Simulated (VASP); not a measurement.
TiAu:

```
Au Ti
1.0
     2.98648    0.00000    0.00000
    -1.49324    2.58636    0.00000
     0.00000    0.00000    4.55402
Au Ti
1 1
Cartesian
  0.0000 1.7242 2.2770
  0.0000 0.0000 0.0000
```

Measurements of this composition are mostly on another form, of space group No. 51.

- Program: VASP 6.6.1
- Task: relaxation of cell and atoms
- Functional: PBEsol
- Potentials or basis: VASP PAW PBE potentials, release 64 (Au, Ti_sv)
- Cutoff: 600 eV
- k mesh: 8 × 8 × 6
- Occupations: fermi-dirac, width 0.05 eV
- Spin: no spin polarisation

At the start: pressure -7.4 GPa; volume 17.59 Å³/atom.

Q: Where does the relaxation end?

A: Over 8 steps the energy falls by 25.9 meV/atom and the volume is 16.52 Å³/atom (-6.0 %); space group P-6m2 (No. 187, to 0.05 Å).

Step by step:
```
step  energy change (eV)  largest force (eV/Å)  pressure (GPa)  volume (Å³)
   1              0.0000                0.0000           -7.37        35.18
   2              0.0196                0.0000           11.01        31.22
   3             -0.0471                0.0000           -0.15        33.27
   4             -0.0471                0.0000            0.01        33.24
   5             -0.0489                0.0000            0.04        33.17
   6             -0.0516                0.0000            0.36        32.96
   7             -0.0513                0.0000           -0.78        33.21
   8             -0.0517                0.0000           -0.03        33.05
```

Final structure:
```
Au Ti
1.0
     2.89574    0.00000    0.00000
    -1.44787    2.50778    0.00000
     0.00000    0.00000    4.55093
Au Ti
1 1
Direct
  0.33333 0.66667 0.50000
  0.00000 0.00000 0.00000
```

Caveat: the PAW data sets were made with another functional, which shifts forces and pressure a little.

Cost: the PBEsol cell relaxation behind this (2 atoms in its input) took 94 s (wall time) on one MPI rank of Intel Xeon Platinum 8259CL (Skylake/Cascade Lake). Launch command: `mpirun -np 1 vasp_std > vasp.out`. The host was shared, so the time is rough.
